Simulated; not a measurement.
Input and command of a plane-wave DFT calculation:

```yaml
crystal:
  lattice:
    - [1.604761016, 0.9265092046, 3.4939788749]
    - [-1.604761016, 0.9265092046, 3.4939788749]
    - [0.0, -1.8530184092, 3.4939788749]
  atoms:
    - { symbol: Mg, position: [-0.0190804435, -0.0190804435, -0.0190804435] }
    - { symbol: O, position: [0.428786, 0.428786, 0.428786] }
    - { symbol: O, position: [0.571214, 0.571214, 0.571214] }
basis:
  ecutwfc: 500
kpoints:
  mp_grid: { grid: [12, 12, 12] }
hamiltonian:
  xc: r2scan
scf:
  occupations: { method: gaussian, width: 0.05 }
output:
  forces: true
  stress: true
  eigenvalues: true
  write_density: true
  write_potential: true
  elf: true
  volumetric_format: npy
```

```bash
dft run input.yaml --threads 1 --pin off --max-ram 2560MiB --backend cpu --events-out ev --progress --plain --runs-dir out
```

Processor: Intel(R) Xeon(R) 6975P-C (Granite Rapids), 1 thread, on a host shared with other jobs.

Question: How long does it run, and how much memory does it take?

Answer: About 14 s on 1 thread of Intel(R) Xeon(R) 6975P-C (Granite Rapids), on a shared host, peak memory 0.52 GiB. It solves 15 bands at 189 k points (the mesh reduced by the symmetry that the task leaves, which can be less than the crystal's) with about 775 plane waves, in 7 SCF iterations.
